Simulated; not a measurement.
A plane-wave DFT run (scalar-relativistic PAW potentials unless the input names others): input and command.

```yaml
crystal:
  lattice:
    - [4.2438995402, -4.2368024294, 0.0]
    - [4.2438995402, 4.2368024294, 0.0]
    - [0.0, 0.0, 11.0511828056]
  atoms:
    - { symbol: K, position: [0.5, 0.0, 0.3087858463] }
    - { symbol: K, position: [0.0, 0.5, 0.6912141537] }
    - { symbol: K, position: [0.0, 0.5, 0.3087858463] }
    - { symbol: K, position: [0.5, 0.0, 0.6912141537] }
    - { symbol: K, position: [0.0, 0.0, 0.0] }
basis:
  ecutwfc: 420
kpoints:
  mp_grid: { grid: [1, 1, 1] }
hamiltonian:
  xc: pbe
scf:
  occupations: { method: gaussian, width: 0.1 }
  max_iter: 80
output:
  forces: true
  eigenvalues: true
  stress: true
```

```bash
dft run input.yaml --threads 1 --pin off --max-ram 2560MiB --backend cpu --events-out ev --progress --plain --runs-dir out
```

Abridged log:
```
Basis set: ecut = 420 eV, 7737 PW (Γ), exchange–correlation on 90×90×150 points (8 copies of the dense FFT grid, shifted against one another)
Bands: 28, of which v1, the nominal top of the filled ones, is band 23 counted from 1 (22 counted from 0)
Symmetry: 8 space group operations
k-points: 1
SCF iter   1: F=—  HF=-7690.878510 eV  |F-HF|=—  |Δ(HF+E_count)|=         —  Δρ=1.92e-3  dr2=6.30e-2  ethr=1.77e-3  ⟨swp⟩=8.0  Hψ=153  notcnv=0
SCF iter   2: F=—  HF=-7690.869891 eV  |F-HF|=—  |Δ(HF+E_count)|=   8.62e-3  Δρ=1.12e-3  dr2=2.05e-2  ethr=1.40e-4  ⟨swp⟩=1.0  Hψ=36  notcnv=0
SCF iter   3: F=—  HF=-7690.866698 eV  |F-HF|=—  |Δ(HF+E_count)|=   3.19e-3  Δρ=4.49e-4  dr2=2.29e-3  ethr=4.55e-5  ⟨swp⟩=1.0  Hψ=27  notcnv=0
automatic band count: iteration 3 solves 27 bands in place of 28: the levels show a gap, and the empty bands left out lie too high to hold charge; the band table lists the bands solved (type scf.n_extra_bands for more)
SCF iter   4: F=—  HF=-7690.866310 eV  |F-HF|=—  |Δ(HF+E_count)|=   3.88e-4  Δρ=9.24e-5  dr2=5.81e-5  ethr=5.09e-6  ⟨swp⟩=2.0  Hψ=42  notcnv=0
SCF iter   5: F=—  HF=-7690.866202 eV  |F-HF|=—  |Δ(HF+E_count)|=   1.08e-4  Δρ=2.21e-5  dr2=3.78e-6  ethr=1.29e-7  ⟨swp⟩=2.0  Hψ=42  notcnv=0
SCF iter   6: F=—  HF=-7690.866204 eV  |F-HF|=—  |Δ(HF+E_count)|=   2.01e-6  Δρ=6.34e-6  dr2=3.52e-7  ethr=8.39e-9  ⟨swp⟩=2.0  Hψ=30  notcnv=0
SCF iter   7: F=-7690.866204 eV  HF=-7690.866204 eV  |F-HF|=6.33e-9  |Δ(HF+E_count)|=   2.19e-7  Δρ=1.33e-6  dr2=1.87e-8  ethr=2.22e-10  ⟨swp⟩=7.0  Hψ=106  notcnv=0
SCF 1 converged in 7 iterations: F = -7690.866204 eV  dr2 = 1.87e-8
SCF converged after 7 iterations
Free energy (F): -7690.866204 eV
Harris-Foulkes:  -7690.866204 eV  (|F-HF|=6.33e-9)
Internal energy: -7690.809784 eV  (E = F + TS)
E sigma→0 (E₀):  -7690.837994 eV
Entropy (-TS):   -0.056420 eV (-11.284 meV/atom)
Fermi energy:    0.940764 eV
--- Forces (eV/Å), atoms counted from 1 ---
  atom   1  K      0.00000000     0.00000000    -0.09422002
  atom   2  K      0.00000000     0.00000000     0.09422002
  atom   3  K      0.00000000     0.00000000    -0.09422002
  atom   4  K      0.00000000     0.00000000     0.09422002
  atom   5  K      0.00000000     0.00000000     0.00000000
--- Stress (GPa, compression-positive) ---
       -1.546159       0.000000       0.000000
        0.000000      -1.533847       0.000000
        0.000000       0.000000       1.719663
  P = ⅓ Tr σ = -0.4534 GPa (-4.534 kbar)
```

Find the fault.

The fault is one k-point for a small cell (kpoints.mp_grid.grid: [6, 6, 4] → [1, 1, 1], the first being the value of the sound run). Setting it back cures it. The run converged all the same, with an energy at zero smearing 499 meV/atom below the reference's, pressure -0.45 GPa, largest force 0.094 eV/Å, no gap on the mesh, so convergence alone doesn't show that an input is right. A reference run on usual settings, whose relaxation ended at this geometry, converged, and the end of its own relaxation has pressure 0.18 GPa, largest force 0.000 eV/Å, no gap on the mesh.

Time: 1.5 s on 1 thread of Arm Neoverse V1, on a shared host, peak memory 0.36 GiB.